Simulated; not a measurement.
# HgS (Fm-3m): further runs

Runs on HgS. Level: PBE. Tasks: single point, relaxation of cell and atoms.

Program: an electronic-structure code. These are calculated values, not measurements. Logs are shortened: lines on timing, memory, paths and dates and some standing lists are left out, and cuts for length are marked.

## Step 1: Starting point

Symmetry: Fm-3m, No. 225, cubic system. The conventional cell has a = 5.582 Å, b = 5.582 Å, c = 5.582 Å, α = 90.00°, β = 90.00°, γ = 90.00°. Around Hg (site symmetry m-3m) lie 6 S at 2.79 Å. S (site symmetry m-3m) is surrounded by 6 Hg at 2.79 Å.

Measurements of this composition are mostly on another form, of space group No. 152.

## Step 2: Single point, PBE

input.yaml reads:

```yaml
crystal:
  lattice:
    - [0.0, 2.790765, 2.790765]
    - [2.790765, 0.0, 2.790765]
    - [2.790765, 2.790765, 0.0]
  atoms:
    - { symbol: Hg, position: [0.0, 0.0, 0.0] }
    - { symbol: S, position: [0.5, 0.5, 0.5] }
hamiltonian:
  xc: pbe
  pseudopotentials: { kind: paw }
kpoints:
  mp_grid: { grid: [8, 8, 8] }
scf:
  occupations: { method: gaussian, width: 0.011 }
output:
  forces: true
  stress: true
  eigenvalues: true
  write_density: true
  write_potential: true
  elf: true
  volumetric_format: npy
```

Potentials or basis: built-in PAW.

On the command line:

```
$ dft run input.yaml --threads 2 --pin off --max-ram 5632MiB --backend cpu --events-out ev --progress --plain --runs-dir out
```

Standard output:

```text
Warning: RAYON_NUM_THREADS=2 ignored (pool sized by the plan → 2); use --threads N
Engine: dft, x86_64-unknown-linux-gnu
Pseudopotentials: kind: paw
Pseudopotential: Hg, paw, valence charge 20, recommended cutoff 420 eV (normal), Hg.paw
Pseudopotential: S, paw, valence charge 6, recommended cutoff 420 eV (normal), S.paw
Functional definition: PBE
  parameter kappa = 0.804
  parameter beta = 0.06672455060314922
  exchange = pbe_x(kappa = kappa, mu = beta*pi^2/3)
  correlation = pbe_c(beta = beta)
Crystal: 2 atoms, lattice volume = 43.471 Å³
Basis set: ecut = 420 eV, 869 PW (Γ), exchange–correlation on 54×54×54 points (8 copies of the dense FFT grid, shifted against one another)
Bands: 17, of which v1, the nominal top of the filled ones, is band 13 counted from 1 (12 counted from 0)
Symmetry: 48 space group operations
Space group: Fm-3m (ITA 225), of the structure as read, at distance tolerance 3.5e-5 Å
k-points: 29 of 512
Non-local potential: Hg, projectors of the file, l = 0: 3, l = 1: 2, l = 2: 2, l = 3: 1
Non-local potential: S, projectors of the file, l = 0: 2, l = 1: 2, l = 2: 2
PAW form: soft (Blöchl's): semilocal exchange-correlation on the pseudo side does not see the compensation charge
PAW one-centre angular grid: Hg, 590 points (default); XC on 64 Gauss nodes
PAW one-centre angular grid: S, 110 points (default); XC on 64 Gauss nodes
Initial density: superposition of atomic densities (neutral atoms: chi_scale 0, normalization atom), corrected by the library's trained network
Initial wavefunctions: pseudopotential atomic-orbital guess
Functional: x = pbe(κ = 0.804, μ = 0.2195149727645171), c = pbe(β = 0.06672455060314922)
SCF iter   1: F=—  HF=-14715.457972 eV  |F-HF|=—  |Δ(HF+E_count)|=         —  Δρ=1.14e-3  dr2=8.44e-4  ethr=1.77e-3  ⟨swp⟩=5.6  Hψ=2450  notcnv=0
preconditioner: auto → none  [insulator: Δε(μ)=0.070 eV  Ē_g=11.256 eV  σ=0.011 eV  W_gap=0.92  n_scr=14 (ndim 8)  ℏωp=23.9 eV  f_vac=0.009  D(μ)=1.93/eV (n_scr^D=14)  ε∞_Penn≈5.5]
SCF iter   2: F=—  HF=-14715.458757 eV  |F-HF|=—  |Δ(HF+E_count)|=   7.85e-4  Δρ=5.13e-4  dr2=8.37e-5  ethr=3.24e-6  ⟨swp⟩=2.1  Hψ=1100  notcnv=0  defer=3
SCF iter   3: F=—  HF=-14715.458793 eV  |F-HF|=—  |Δ(HF+E_count)|=   3.63e-5  Δρ=2.25e-4  dr2=1.46e-5  ethr=3.22e-7  ⟨swp⟩=2.0  Hψ=723  notcnv=0  defer=3
SCF iter   4: F=—  HF=-14715.458806 eV  |F-HF|=—  |Δ(HF+E_count)|=   1.24e-5  Δρ=1.04e-4  dr2=3.16e-6  ethr=5.61e-8  ⟨swp⟩=2.6  Hψ=746  notcnv=0  defer=3
SCF iter   5: F=—  HF=-14715.458809 eV  |F-HF|=—  |Δ(HF+E_count)|=   3.63e-6  Δρ=2.20e-5  dr2=1.14e-7  ethr=1.22e-8  ⟨swp⟩=2.0  Hψ=752  notcnv=0  defer=3
SCF iter   6: F=-14715.458809 eV  HF=-14715.458809 eV  |F-HF|=4.11e-9  |Δ(HF+E_count)|=   2.67e-7  Δρ=3.39e-6  dr2=4.46e-9  ethr=3.85e-10  ⟨swp⟩=8.8  Hψ=3132  notcnv=0
SCF 1 converged in 6 iterations: F = -14715.458809 eV  dr2 = 4.46e-9
SCF converged after 6 iterations
Free energy (F): -14715.458809 eV
Harris-Foulkes:  -14715.458809 eV  (|F-HF|=4.11e-9)
Internal energy: -14715.458691 eV  (E = F + TS)
E sigma→0 (E₀):  -14715.458750 eV
Entropy (-TS):   -0.000118 eV (-0.059 meV/atom)
Fermi energy:    10.215209 eV
--- Per-component energies (eV) ---
  E_band       = -437.908389
  E_kinetic    = 707.576150
  E_local      = -3043.259592  (includes V_loc(G=0)·N_el)
  E_nonlocal   = 102.495709
  E_hartree    = 1294.429435
  E_xc         = -316.122146
  E_vxc        = -347.919517  (∫ρ·V_xc dr)
  E_paw        = -10544.630194  (= ΣΔE_a)
  E_vpaw       = -445.661747  (= ΣTr[D̂ρ^β])
  E_aug_tail   = 0.000934  (compensation charges beyond the density's cutoff)
  E_ewald      = -2915.948986
  E_smearing   = -0.000118  (= −TS)
  E_closure    = 0.000000  (closes the sum)
  Σ components = -14715.458809   (vs F -14715.458809, Δ=0.00e0)
--- Forces (eV/Å), atoms counted from 1 ---
  atom   1  Hg    -0.00000000     0.00000000     0.00000000
  atom   2  S      0.00000000    -0.00000000     0.00000000
  max |Σ_I F_I| component: 2.89e-30 eV/Å
--- Stress (GPa, compression-positive) ---
       -0.652761      -0.000000      -0.000000
       -0.000000      -0.652761       0.000000
        0.000000       0.000000      -0.652761
  P = ⅓ Tr σ = -0.6528 GPa (-6.528 kbar)
--- Band table (eV; the first three rows and the last of 29) ---
  k-point 0: bands = ["-103.8332", "-52.3020", "-52.3020", "-52.3020", "-2.9007", "4.0872", "4.0872", "4.0872", "4.0916", "4.0916", "9.0114", "9.0114", "9.0114", "9.3713", "19.7906", "19.7906", "19.7906"]
  k-point 1: bands = ["-103.8332", "-52.3023", "-52.3021", "-52.3021", "-2.7693", "3.9952", "3.9952", "4.0486", "4.1328", "4.1328", "7.5465", "9.1984", "9.1984", "10.9032", "18.1743", "19.1407", "19.1407"]
  k-point 2: bands = ["-103.8332", "-52.3029", "-52.3022", "-52.3022", "-2.4169", "3.7841", "3.7841", "3.8662", "4.2444", "4.2444", "6.2557", "9.6543", "9.6543", "12.3938", "16.3266", "17.5524", "17.5524"]
  k-point 28: bands = ["-103.8332", "-52.3032", "-52.3032", "-52.3027", "-1.8387", "3.7167", "4.0272", "4.0272", "4.5141", "4.9012", "6.6758", "7.0332", "7.0332", "12.3983", "16.5623", "17.5989", "17.5989"]
```

Wall time 0.89 s (2 threads of AMD EPYC 7R43 (Zen 3), shared host); peak memory 0.37 GiB.

Results:

```
Free energy            : -14715.4588 eV
Pressure               : -0.7 GPa
Band gap on the k mesh : none (metal or under the smearing width)
```

Spin-orbit coupling is left out, which matters for the levels of Hg.

## Step 3: Relaxation of cell and atoms, PBE

input.yaml, as its differences from that of step 2:

```diff
@@ -14,3 +14,3 @@
 scf:
-  occupations: { method: gaussian, width: 0.011 }
+  occupations: { method: fermi_dirac, width: 0.05 }
 output:
@@ -18,3 +18,2 @@
   stress: true
-  eigenvalues: true
   write_density: true
@@ -23 +22,5 @@
   volumetric_format: npy
+relax:
+  f_tol: 0.01
+  max_steps: 40
+  cell: { stress_tol: 0.05 }
```

Potentials or basis: built-in PAW.

On the command line:

```
$ dft run input.yaml --threads 2 --pin off --max-ram 5632MiB --backend cpu --events-out ev --progress --plain --runs-dir out
```

It took 2.4 s on 2 threads of AMD EPYC 7R43 (Zen 3), shared host; peak memory 0.35 GiB.

It converged, with:

| Quantity | Value |
| --- | --- |
| Free energy | -14715.4648 eV |
| Relaxed volume | 21.54 Å³/atom |
| Relaxed cell | a = 3.935 Å, b = 3.935 Å, c = 3.935 Å, α = 60.00°, β = 60.00°, γ = 60.00° |
| Space group after relaxing (to 0.05 Å) | Fm-3m (No. 225) |
| Energy gained by relaxing | 0.4 meV/atom |
| Ionic steps | 4 |
| Pressure after relaxing | 0.0 GPa |
| Band gap on the k mesh | none (metal or under the smearing width) |

The path:
```
step  energy change (eV)  largest force (eV/Å)  volume (Å³)
   1              0.0000                0.0000        43.47
   2             -0.0006                0.0000        42.82
   3             -0.0009                0.0000        43.07
   4             -0.0008                0.0000        43.07
```

Final structure:
```yaml
crystal:
  lattice:
    - [0.00000, 2.78219, 2.78219]
    - [2.78219, 0.00000, 2.78219]
    - [2.78219, 2.78219, 0.00000]
  atoms:
    - { symbol: Hg, position: [0.00000, 0.00000, 0.00000] }
    - { symbol: S, position: [0.50000, 0.50000, 0.50000] }
```

Levels at points of the mesh, in eV from the Fermi level:
```csv
k point,band 10,band 11,band 12,band 13,band 14,band 15,band 16,band 17
"(0.00, 0.00, 0.00)",-6.19,-1.27,-1.27,-1.27,-0.85,9.54,9.54,9.54
"(0.00, 0.00, -0.50)",-5.87,-4.85,0.11,0.11,3.16,4.78,5.59,5.59
"(0.00, -0.50, -0.50)",-5.17,-4.38,-2.49,-2.49,-1.63,6.68,9.00,10.57
```

Caveat: the plane-wave basis is chosen anew once the cell has moved, so the energies of steps on either side of that aren't comparable.
